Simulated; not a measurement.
**HC: what symmetry allows forces and stress to be**

```yaml
crystal:
  lattice:
    - [2.72931, 0.00000, 0.00000]
    - [-1.36465, 2.36365, 0.00000]
    - [0.00000, 0.00000, 4.82257]
  atoms:
    - { symbol: H, position: [0.33333, 0.66667, 0.75167] }
    - { symbol: H, position: [0.66667, 0.33333, 0.24833] }
    - { symbol: C, position: [0.33333, 0.66667, 0.50962] }
    - { symbol: C, position: [0.66667, 0.33333, 0.49038] }
```

All numbers below come from an electronic-structure code, DFT PBE, scalar-relativistic, plane waves, PAW.

Cutoff 420 eV; k points 12×12×6 on the computed 4-atom cell (Γ-centred); Gaussian smearing, width 0.02 eV; no spin polarisation.

This distorted cell has space group P-3m1, with 12 operations.

Problem. Without a calculation: in which directions can each atom feel a force?

Solution. A force must be left unchanged by every operation that keeps its atom in place, so it lies in the space that those operations leave fixed. Atoms that the group maps onto each other feel forces of one size.
| atom | site symmetry | operations at the site | equivalent to atom | allowed force (Cartesian) |
| --- | --- | --- | --- | --- |
| H1 | 3m. | 6 | 1 | along (0.00, 0.00, 1.00) |
| H2 | 3m. | 6 | 1 | along (0.00, 0.00, 1.00) |
| C3 | 3m. | 6 | 3 | along (0.00, 0.00, 1.00) |
| C4 | 3m. | 6 | 3 | along (0.00, 0.00, 1.00) |

That leaves 2 independent force components of 12. A relaxation in this cell that keeps the symmetry moves the atoms in these directions alone.

Problem. And the stress tensor?

Solution. It must be invariant under the point group, which leaves 2 independent components: yz, xz, xy vanish; xx = yy.

Problem. Do the computed values obey this?

Solution. Yes. Forces (eV/Å):
```
H1   0.000  0.000 -0.127
H2   0.000  0.000  0.127
C3   0.000  0.000  8.368
C4   0.000  0.000 -8.368
```

Stress (GPa, compression positive, xx yy zz yz xz xy): -20.57 -20.57 2.92 0.00 0.00 0.00. The program imposes the same operations on density, forces and stress, so this confirms the analysis and is no independent test of the calculation.

The cell holds layers, and where no dispersion correction was added their binding is poorly described.

The PBE single point behind this (4 atoms in its input) took 2.6 s of wall time on one thread (processor not recorded). Launch command: `dft run input.yaml --threads 1 --pin off --max-ram 1331MiB --backend cpu --events-out ev --progress --plain --runs-dir out`. The program was a development build.
